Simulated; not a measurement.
## Phonon-limited resistivity of LiPd, calculated with an electronic-structure code

Space group P-6m2 (No. 187), 2 atoms in the cell of the first input below: a = 2.741 Å, b = 2.741 Å, c = 4.149 Å, α = 90.00°, β = 90.00°, γ = 120.00°.

The structure is a measured one, not always of the ambient phase, relaxed without spin–orbit coupling to zero pressure (pressure 0.0 GPa with this functional, without spin–orbit coupling). Functional: PBEsol.

Input:

```yaml
crystal:
  lattice:
    - [2.7411747854, 0.0, 0.0]
    - [-1.3705873927, 2.3739270003, 0.0]
    - [0.0, 0.0, 4.1493734516]
  atoms:
    - { symbol: Li, position: [0.6666666667, 0.3333333333, 0.0] }
    - { symbol: Pd, position: [0.0, 0.0, 0.5] }
basis:
  ecutwfc: 420
  ecutrho_ratio: 4
kpoints:
  mp_grid: { grid: [14, 14, 8] }
hamiltonian:
  xc: pbesol
scf:
  occupations: { method: methfessel_paxton, width: 0.2 }
output: {}
phonons:
  supercell: [2, 2, 2]
  qpath:
    path:
      - [[0.0, 0.0, 0.0], [0.5, 0.0, 0.0], [0.33333333, 0.33333333, 0.0], [0.0, 0.0, 0.0], [0.0, 0.0, 0.5], [0.5, 0.0, 0.5], [0.33333333, 0.33333333, 0.5], [0.0, 0.0, 0.5]]
      - [[0.5, 0.0, 0.5], [0.5, 0.0, 0.0]]
      - [[0.33333333, 0.33333333, 0.5], [0.33333333, 0.33333333, 0.0]]
    npoints: 6
  electrical_resistivity: { mesh: [28, 28, 16], temperatures: [50, 100, 200, 300, 500] }
  superconductivity: { mesh: [28, 28, 16], eliashberg_equations: false }
```

```bash
dft run input.yaml --threads 8 --pin off --max-ram 15360MiB --backend cpu --events-out ev --progress --plain --runs-dir out
```

Time: 94 s on 8 threads of Arm Neoverse V2 (shared host), peak memory 2.7 GiB.

λ_tr,xx from the finest mesh down: 0.187, 0.151, 0.213. The next coarser mesh moves the resistivity at 300 K by 7 % along the axis that moves most.

The run gives λ_tr,xx = 0.187 and a Drude plasma energy ħω_p,xx = 7.33 eV.

**Question.** Estimate the resistivity along x at 300 K from the high-temperature formula.

**Answer.** ħ/τ = 2π λ_tr k_B T = 0.0304 eV and ρ = 1/(ε0 ω_p² τ) = 4.21 μΩ cm. The Boltzmann solution gives 3.42 μΩ cm, so the estimate is 23 % high; λ_tr itself still moves by 19 % between the two finest meshes.

```
T (K)  ρ_xx (μΩ cm)  ρ_zz (μΩ cm)  formula, xx  R_H, field along x (10⁻¹¹ m³/C)  R_H, field along z (10⁻¹¹ m³/C)
   50          0.15          0.41         0.70                            -23.7                            -9.15
  100          0.80          1.80         1.40                            -21.5                            -11.1
  200          2.18          5.01         2.80                            -19.5                           -10.8*
  300          3.42          8.22         4.21                            -18.4                            -10.6
  500          5.60         14.35         7.01                            -17.2                            -10.5
```

A star marks Hall coefficients that aren't converged: the next coarser mesh moves them by over a fifth (field along z at 200 K: -10.76 against -13.09). R_H depends on the direction of the field. At 300 K the next coarser mesh moves R_H by up to 19 %.

At 50 K the solution is 0.22 times the linear formula, and at 500 K 0.80 times. The formula is meant for temperatures above the phonon energies and for bands that vary little within k_B T.

Caveats: melting below the highest temperature wasn't checked; not converged in the fine mesh; small supercell, couplings not converged in it.
